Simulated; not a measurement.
# SrAlSiH: what symmetry allows forces and stress to be

```xyz
4
Lattice="4.1875 0.0000 0.0000 -2.0937 3.7210 0.0202 0.0000 0.0274 4.8739" Properties=species:S:1:pos:R:3 pbc="T T T"
Sr    0.0000    0.0814   -0.0407
Al    2.0937    1.2799    2.2227
Si    0.0000    2.3645    2.8218
H     2.0937    1.2662    0.4964
```

Level of theory: DFT PBEsol, scalar-relativistic, plane waves, PAW.

Settings: cutoff 420 eV, Γ-centred mesh 12×12×8 on the computed 4-atom cell, Gaussian smearing of 0.05 eV; no spin polarisation.

This distorted cell has space group Cm, with 2 operations.

Problem. Without a calculation: in which directions can each atom feel a force?

Solution. A force must be left unchanged by every operation that keeps its atom in place, so it lies in the space that those operations leave fixed. Atoms that the group maps onto each other feel forces of one size.
```tsv
atom	site symmetry	operations at the site	equivalent to atom	allowed force (Cartesian)
Sr1	m	2	1	in the plane normal to (1.00, 0.00, 0.00)
Al2	m	2	2	in the plane normal to (1.00, 0.00, 0.00)
Si3	m	2	3	in the plane normal to (1.00, 0.00, 0.00)
H4	m	2	4	in the plane normal to (1.00, 0.00, 0.00)
```

That leaves 8 independent force components of 12, tied by 2 conditions that the forces sum to zero, so 6 remain. A relaxation in this cell that keeps the symmetry moves the atoms in these directions alone.

Problem. And the stress tensor?

Solution. It must be invariant under the point group, which leaves 4 independent components: xz, xy vanish.

Problem. Do the computed values obey this?

Solution. Yes. Forces (eV/Å):
```
Sr1  0.000 -0.475  0.268
Al2  0.000 -0.794  0.195
Si3  0.000  1.310 -0.411
H4   0.000 -0.042 -0.053
```

Stress (GPa, compression positive, xx yy zz yz xz xy): 1.28 -3.29 0.00 0.02 0.00 0.00. The program imposes the same operations on density, forces and stress, so this confirms the analysis and is no independent test of the calculation.

The PBEsol single point behind this (4 atoms in its input) took 58 s on one thread (processor not recorded). Command: `dft run input.yaml --threads 1 --pin off --max-ram 1331MiB --backend cpu --events-out ev --progress --plain --runs-dir out`. The program was a development build.
